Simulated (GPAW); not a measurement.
# TiRu (Pm-3m) in GPAW: convergence with bands over the usual count

Aim: find how far bands over the usual count must go before the results for TiRu settle, at PBE. This setting moves, with any that are tied to it; all else stays.

Everything below comes from runs of GPAW 26.7.0. Logs are shortened: lines on timing, memory, paths and dates and some standing lists are left out, and cuts for length are marked. The log counts tension as positive stress, the text compression.

## (1) The crystal as given

The structure is cubic, space group Pm-3m (No. 221). The conventional cell has a = 3.067 Å, b = 3.067 Å, c = 3.067 Å, α = 90.00°, β = 90.00°, γ = 90.00°. Ru (site symmetry m-3m) has 8 Ti at 2.66 Å as nearest neighbours. Ti (site symmetry m-3m) is surrounded by 8 Ru at 2.66 Å.

## (2) With bands over the usual count 0.72

File run.py:

```python
from ase import Atoms
from ase.dft.bandgap import bandgap
from ase.io import write
from ase.units import GPa
from gpaw import GPAW, PW

atoms = Atoms(['Ru', 'Ti'],
              cell=[[3.067, 0.0, 0.0],
                    [0.0, 3.067, 0.0],
                    [0.0, 0.0, 3.067]],
              scaled_positions=[[0.0, 0.0, 0.0],
                                [0.5, 0.5, 0.5]],
              pbc=True)

calc = GPAW(mode=PW(600),
            xc='PBE',
            kpts={'size': (9, 9, 9), 'gamma': True},
            occupations={'name': 'fermi-dirac', 'width': 0.05},
            nbands=20,
            convergence={'density': 1e-05, 'energy': 1e-05},
            maxiter=100,
            txt='gpaw.txt')
atoms.calc = calc
energy = atoms.get_potential_energy()
forces = atoms.get_forces()
stress = atoms.get_stress()
calc.write('gs.gpw')
write('result.traj', atoms)
print(f'Energy: {energy:.6f} eV')
print('Forces (eV/A):')
print(forces.round(4))
print('Stress (GPa):', (stress / GPa).round(3))
print('Fermi level:', round(calc.get_fermi_level(), 4), 'eV')
print(f'Gap: {bandgap(calc)[0]:.4f} eV, direct: {bandgap(calc, direct=True)[0]:.4f} eV')
```

Potentials or basis: GPAW PAW data sets (gpaw-data 1.2.1), pw.

Started as:

```console
$ OMP_NUM_THREADS=1 python run.py
```

Run time: 13 s. Hardware: 1 thread of Arm Neoverse V2, shared host; peak memory 0.15 GiB.

Results:

```
Free energy            : -17.5995 eV
Pressure               : 3.1 GPa
Band gap on the k mesh : none (metal or under the smearing width)
```

## (3) With bands over the usual count 0.8

run.py, as its differences from that of step 2:

```diff
@@ -18,3 +18,3 @@
             occupations={'name': 'fermi-dirac', 'width': 0.05},
-            nbands=20,
+            nbands=22,
             convergence={'density': 1e-05, 'energy': 1e-05},
```

Potentials or basis: GPAW PAW data sets (gpaw-data 1.2.1), pw.

Started as:

```console
$ OMP_NUM_THREADS=1 python run.py
```

Wall time 14 s (1 thread of Arm Neoverse V2, shared host); peak memory 0.15 GiB.

Results (log left out):

| Quantity | Value |
| --- | --- |
| Free energy | -17.5995 eV |
| Pressure | 3.1 GPa |
| Band gap on the k mesh | none (metal or under the smearing width) |

## (4) With bands over the usual count 0.9

run.py, as its differences from that of step 3:

```diff
@@ -18,3 +18,3 @@
             occupations={'name': 'fermi-dirac', 'width': 0.05},
-            nbands=22,
+            nbands=24,
             convergence={'density': 1e-05, 'energy': 1e-05},
```

Started as:

```console
$ OMP_NUM_THREADS=1 python run.py
```

It took 15 s on 1 thread of Arm Neoverse V2, shared host; peak memory 0.15 GiB.

Results (log left out):

* Free energy: -17.5995 eV
* Pressure: 3.1 GPa
* Band gap on the k mesh: none (metal or under the smearing width)

## (5) With bands over the usual count 1

run.py, as its differences from that of step 4:

```diff
@@ -18,3 +18,3 @@
             occupations={'name': 'fermi-dirac', 'width': 0.05},
-            nbands=24,
+            nbands=27,
             convergence={'density': 1e-05, 'energy': 1e-05},
```

Started as:

```console
$ OMP_NUM_THREADS=1 python run.py
```

Wall time 17 s (1 thread of Arm Neoverse V2, shared host); peak memory 0.16 GiB.

Results (log left out):

```
Free energy            : -17.5995 eV
Pressure               : 3.1 GPa
Band gap on the k mesh : none (metal or under the smearing width)
```

## (6) With bands over the usual count 1.3

run.py, as its differences from that of step 5:

```diff
@@ -18,3 +18,3 @@
             occupations={'name': 'fermi-dirac', 'width': 0.05},
-            nbands=27,
+            nbands=35,
             convergence={'density': 1e-05, 'energy': 1e-05},
```

Potentials or basis: GPAW PAW data sets (gpaw-data 1.2.1), pw.

Started as:

```console
$ OMP_NUM_THREADS=1 python run.py
```

Run time: 22 s. Hardware: 1 thread of Arm Neoverse V2, shared host; peak memory 0.16 GiB.

The run converged. Its results:

| Item | Value |
| --- | --- |
| Free energy | -17.5995 eV |
| Pressure | 3.1 GPa |
| Band gap on the k mesh | none (metal or under the smearing width) |

## (7) With bands over the usual count 1.7

run.py, as its differences from that of step 6:

```diff
@@ -18,3 +18,3 @@
             occupations={'name': 'fermi-dirac', 'width': 0.05},
-            nbands=35,
+            nbands=46,
             convergence={'density': 1e-05, 'energy': 1e-05},
```

Started as:

```console
$ OMP_NUM_THREADS=1 python run.py
```

Wall time 27 s (1 thread of Arm Neoverse V2, shared host); peak memory 0.17 GiB.

The run converged. Its results:

```yaml
Free_energy: -17.5995 eV
Pressure: 3.1 GPa
Band_gap_on_the_k_mesh: none (metal or under the smearing width)
```

## (8) With bands over the usual count 2.5

run.py, as its differences from that of step 7:

```diff
@@ -18,3 +18,3 @@
             occupations={'name': 'fermi-dirac', 'width': 0.05},
-            nbands=46,
+            nbands=67,
             convergence={'density': 1e-05, 'energy': 1e-05},
```

Potentials or basis: GPAW PAW data sets (gpaw-data 1.2.1), pw.

Started as:

```console
$ OMP_NUM_THREADS=1 python run.py
```

gpaw.txt:

```text
__  _  _
 | _ |_)|_||  |
 |__||  | ||/\| - 26.7.0

Input parameters:
  mode=PW(ecut=600.0),
  convergence={'density': 1e-05, 'energy': 1e-05},
  kpts=MonkhorstPack(size=(9, 9, 9), gamma=True),
  maxiter=100,
  nbands=67,
  occupations=Occupations(name='fermi-dirac', width=0.05),
  xc=XC(name='PBE')

Diagonalizing LCAO Hamiltonian
Converting LCAO to pw mode
   .-------.
  /|       |
 * |       |
 | |  Ti   |
 | .-------.
 |/       /
 Ru------*

Atoms  # Å, Bohr magnetons
|   | symbol |        x |        y |        z |    initial magnetic moments |
|---|--------|----------|----------|----------|-----------------------------|
| 0 |     Ru | 0.000000 | 0.000000 | 0.000000 | ( 0.0000,  0.0000,  0.0000) |
| 1 |     Ti | 1.533500 | 1.533500 | 1.533500 | ( 0.0000,  0.0000,  0.0000) |

Unit cell  # Å
| periodic |        x |        y |        z |  lengths |    angles |
|----------|----------|----------|----------|----------|-----------|
|      yes | 3.067000 | 0.000000 | 0.000000 | 3.067000 | 90.000000 |
|      yes | 0.000000 | 3.067000 | 0.000000 | 3.067000 | 90.000000 |
|      yes | 0.000000 | 0.000000 | 3.067000 | 3.067000 | 90.000000 |

Number of symmetries: 48
Symmetry operations  # r_c * U_cc + t_c -> r_c
|    | kind |            matrix            |
|----|------|------------------------------|
|  0 |  E   |  1, 0, 0,  0, 1, 0,  0, 0, 1 |
|  1 |  σ   |  1, 0, 0,  0, 1, 0,  0, 0,-1 |
|  2 |  σ   |  1, 0, 0,  0, 0, 1,  0, 1, 0 |
|  3 |  C4  |  1, 0, 0,  0, 0, 1,  0,-1, 0 |
|  4 |  C4  |  1, 0, 0,  0, 0,-1,  0, 1, 0 |
|  5 |  σ   |  1, 0, 0,  0, 0,-1,  0,-1, 0 |
|  6 |  σ   |  1, 0, 0,  0,-1, 0,  0, 0, 1 |
|  7 |  C2  |  1, 0, 0,  0,-1, 0,  0, 0,-1 |
|  8 |  σ   |  0, 1, 0,  1, 0, 0,  0, 0, 1 |
|  9 |  C2  |  0, 1, 0,  1, 0, 0,  0, 0,-1 |
| 10 |  C3  |  0, 1, 0,  0, 0, 1,  1, 0, 0 |
| 11 |  S6  |  0, 1, 0,  0, 0, 1, -1, 0, 0 |
| 12 |  S6  |  0, 1, 0,  0, 0,-1,  1, 0, 0 |
| 13 |  C3  |  0, 1, 0,  0, 0,-1, -1, 0, 0 |
| 14 |  C4  |  0, 1, 0, -1, 0, 0,  0, 0, 1 |
| 15 |  S4  |  0, 1, 0, -1, 0, 0,  0, 0,-1 |
| 16 |  C3  |  0, 0, 1,  1, 0, 0,  0, 1, 0 |
| 17 |  S6  |  0, 0, 1,  1, 0, 0,  0,-1, 0 |
| 18 |  σ   |  0, 0, 1,  0, 1, 0,  1, 0, 0 |
| 19 |  C4  |  0, 0, 1,  0, 1, 0, -1, 0, 0 |
| 20 |  C2  |  0, 0, 1,  0,-1, 0,  1, 0, 0 |
| 21 |  S4  |  0, 0, 1,  0,-1, 0, -1, 0, 0 |
| 22 |  S6  |  0, 0, 1, -1, 0, 0,  0, 1, 0 |
| 23 |  C3  |  0, 0, 1, -1, 0, 0,  0,-1, 0 |
| 24 |  S6  |  0, 0,-1,  1, 0, 0,  0, 1, 0 |
| 25 |  C3  |  0, 0,-1,  1, 0, 0,  0,-1, 0 |
| 26 |  C4  |  0, 0,-1,  0, 1, 0,  1, 0, 0 |
| 27 |  σ   |  0, 0,-1,  0, 1, 0, -1, 0, 0 |
| 28 |  S4  |  0, 0,-1,  0,-1, 0,  1, 0, 0 |
| 29 |  C2  |  0, 0,-1,  0,-1, 0, -1, 0, 0 |
| 30 |  C3  |  0, 0,-1, -1, 0, 0,  0, 1, 0 |
| 31 |  S6  |  0, 0,-1, -1, 0, 0,  0,-1, 0 |
| 32 |  C4  |  0,-1, 0,  1, 0, 0,  0, 0, 1 |
| 33 |  S4  |  0,-1, 0,  1, 0, 0,  0, 0,-1 |
| 34 |  S6  |  0,-1, 0,  0, 0, 1,  1, 0, 0 |
| 35 |  C3  |  0,-1, 0,  0, 0, 1, -1, 0, 0 |
| 36 |  C3  |  0,-1, 0,  0, 0,-1,  1, 0, 0 |
| 37 |  S6  |  0,-1, 0,  0, 0,-1, -1, 0, 0 |
| 38 |  σ   |  0,-1, 0, -1, 0, 0,  0, 0, 1 |
| 39 |  C2  |  0,-1, 0, -1, 0, 0,  0, 0,-1 |
| 40 |  σ   | -1, 0, 0,  0, 1, 0,  0, 0, 1 |
| 41 |  C2  | -1, 0, 0,  0, 1, 0,  0, 0,-1 |
| 42 |  C2  | -1, 0, 0,  0, 0, 1,  0, 1, 0 |
| 43 |  S4  | -1, 0, 0,  0, 0, 1,  0,-1, 0 |
| 44 |  S4  | -1, 0, 0,  0, 0,-1,  0, 1, 0 |
| 45 |  C2  | -1, 0, 0,  0, 0,-1,  0,-1, 0 |
| 46 |  C2  | -1, 0, 0,  0,-1, 0,  0, 0, 1 |
| 47 |  i   | -1, 0, 0,  0,-1, 0,  0, 0,-1 |

BZ-sampling:
  Number of BZ points: 729
  Number of IBZ points: 35

  Monkhorst-Pack size: [9, 9, 9]
  Monkhorst-Pack shift: [0, 0, 0]

K-points  # in reciprocal-cell coordinates
|     |                                coordinates |     weight |
|-----|--------------------------------------------|------------|
|   0 | (  0.00000000,   0.00000000,   0.00000000) | 0.00137174 |
|   1 | (  0.11111111,   0.00000000,   0.00000000) | 0.00823045 |
|   2 | (  0.11111111,   0.11111111,   0.00000000) | 0.01646091 |
|   3 | (  0.11111111,   0.11111111,   0.11111111) | 0.01097394 |
|   4 | (  0.22222222,   0.00000000,   0.00000000) | 0.00823045 |
|   5 | (  0.22222222,   0.11111111,   0.00000000) | 0.03292181 |
|   6 | (  0.22222222,   0.11111111,   0.11111111) | 0.03292181 |
|   7 | (  0.22222222,   0.22222222,   0.00000000) | 0.01646091 |
|   8 | (  0.22222222,   0.22222222,   0.11111111) | 0.03292181 |
|   9 | (  0.22222222,   0.22222222,   0.22222222) | 0.01097394 |
| ... |                                            |            |
|  34 | (  0.44444444,   0.44444444,   0.44444444) | 0.01097394 |

Plane wave coefficients: 977
Cutoff: 600.0 eV

Spin-components: 1 (collinear spins)
Bands:           67
Projectors:      12
Spin-degeneracy: 2
Datatype:        complex128

Parallelization:
  kpt:    1
  domain: 1
  band:   1

Density:
  Valence electrons: 28.0
  Components: 1
  Grid points: [18 18 18]
  Charge: 0.0  # |e|

Potential:
  Grid points: [18 18 18]

species:
  Ru:
    name:    Ruthenium
    Z:       44.0
    valence: 16
    core:    28
    charge:  0.0  # [|e|]
    compensation charges:
      type: gauss
      rc: 0.39  # [Å]
      lmax: 2
    cutoffs:
      filter: 2.16  # [Å]
      core: 1.30  # [Å]
    projectors
    | kind |    occ | energy [eV] | rcut [Å] |
    |------|--------|-------------|----------|
    |   4s |  2.000 |     -76.316 |    1.281 |
    |   5s |  1.000 |      -4.236 |    1.281 |
    |   4p |  6.000 |     -46.423 |    1.286 |
    |   5p |  0.000 |      -0.913 |    1.286 |
    |   4d |  7.000 |      -5.203 |    1.254 |
    |    d |        |      22.008 |    1.254 |

    Using partial waves for Ru as LCAO basis

  Ti:
    name:    Titanium
    Z:       22.0
    valence: 12
    core:    10
    charge:  0.0  # [|e|]
    compensation charges:
      type: gauss
      rc: 0.38  # [Å]
      lmax: 2
    cutoffs:
      filter: 2.23  # [Å]
      core: 1.02  # [Å]
    projectors
    | kind |    occ | energy [eV] | rcut [Å] |
    |------|--------|-------------|----------|
    |   3s |  2.000 |     -62.623 |    1.270 |
    |   4s |  2.000 |      -4.466 |    1.270 |
    |   3p |  6.000 |     -38.862 |    1.058 |
    |   4p |  0.000 |      -1.466 |    1.058 |
    |   3d |  2.000 |      -4.258 |    1.058 |
    |    d |        |      22.953 |    1.058 |

    Using partial waves for Ti as LCAO basis

Reference energy: -146469.139265  # eV

eigensolver:
  PPCG
  Converge bands: occupied
  niter=2

density mixing:
  MSR1-Mixer
  Pratt-step length: 0.05
  Maximum mixing coefficient: 0.75
  Old densities: 10
  SVD Regularization: 0.005
  Good broyden scale: 1.0
  Trust region scale: 1.0
  Backstep threshold: 4.0
  History deletion threshold: 6.0
  Fourier metric: weight=20.0, sigma=0.015

occupation numbers:
  Fermi-Dirac:
    width: 0.0500  # eV

poisson solver:
  ecut: 4800.0  # eV

xc functional:
  name: PBE with 2 nearest neighbor stencil

convergence criteria:
- Maximum integral of absolute [dens]ity change: 1e-05 electrons / valence electron
- Maximum [total energy] change in last 3 cyles: 1e-05 eV / valence electron
- Maximum integral of absolute [eigenst]ate change: 4e-08 eV^2 / valence electron
maximum number of iterations: 100

SCF iterations
|iter     | |      energy | eigst |  dens |
|---------|-|-------------|-------|-------|
|iter:   1| |  -18.887559 | +0.46 |       |
|iter:   2| |  -18.619869 | -2.02 | -1.08 |
|iter:   3| |  -17.678905 | -2.71 | -1.12 |
|iter:   4| |  -17.603102 | -3.72 | -1.54 |
|iter:   5| |  -17.597369 | -4.32 | -1.99 |
|iter:   6| |  -17.598206 | -4.46 | -2.15 |
|iter:   7| |  -17.598181 | -6.69 | -3.20 |
|iter:   8| |  -17.598185c| -7.45c| -3.77 |
|iter:   9| |  -17.598185c| -7.62c| -4.60 |
|iter:  10| |  -17.598185c| -8.52c| -5.28c|

Converged in 10 steps
Energy contributions relative to reference atoms: (reference = -146469.139265)

Energy contributions:
  Kinetic:           5.099006
  Coulomb:          -9.122024
  Zero:             -0.077384
  External:          0.000000
  Xc:              -13.496432
  Entropy:          -0.002702
  Spinorbit:         0.000000
  ----------------------------
  Free energy:     -17.599535
  Extrapolated:    -17.598185

dipole moment: (-10.700486, -10.700486, -10.700486)  # |e|*Ang

Fermi level: 11.588
Eigenvalues  # (at kpt = [0.000, 0.000, 0.000])
| band index |      eig [eV] | occ [0-2] |
|------------|---------------|-----------|
|          0 |       -61.022 |     2.000 |
|        ... |               |           |
|          6 |       -21.652 |     2.000 |
|          7 |       -21.652 |     2.000 |
|          8 |         4.454 |     2.000 |
|          9 |         6.718 |     2.000 |
|         10 |         6.718 |     2.000 |
|         11 |        10.153 |     2.000 |
[... 8 lines left out ...]
|         20 |        21.046 |     0.000 |
|         21 |        21.046 |     0.000 |
|        ... |               |           |
|         66 |        80.796 |     0.000 |

No gap
No difference between direct/indirect transitions

Forces  # eV/Ang
|        x |        y |        z |
|----------|----------|----------|
|  0.00000 |  0.00000 |  0.00000 |  # Ru   0
| -0.00000 | -0.00000 | -0.00000 |  # Ti   1

Stress tensor  # eV/Ang^3
|         x |         y |         z |
|-----------|-----------|-----------|
| -0.019306 |  0.000000 |  0.000000 |
|  0.000000 | -0.019306 |  0.000000 |
|  0.000000 |  0.000000 | -0.019306 |

# Writing to gs.gpw (mode='')
```

It took 39 s on 1 thread of Arm Neoverse V2, shared host; peak memory 0.18 GiB.

What came out:

- Free energy: -17.5995 eV
- Pressure: 3.1 GPa
- Band gap on the k mesh: none (metal or under the smearing width)

## (9) The series at a glance

| bands over the usual count | energy less the tightest run, at zero smearing (meV/atom) | SCF cycles | CPU time (s) | peak memory (GiB) |
| --- | --- | --- | --- | --- |
| 0.72 | 0.00 | 10 | 13 | 0.15 |
| 0.8 | 0.00 | 10 | 14 | 0.15 |
| 0.9 | 0.00 | 10 | 15 | 0.15 |
| 1 | 0.00 | 10 | 17 | 0.16 |
| 1.3 | 0.00 | 10 | 22 | 0.16 |
| 1.7 | 0.00 | 10 | 27 | 0.17 |
| 2.5 | 0.00 | 10 | 39 | 0.18 |

Against the tightest run, the energy stays within 1 meV/atom from 0.72 on. The tightest run that finished is the yardstick and may itself not be fully converged.
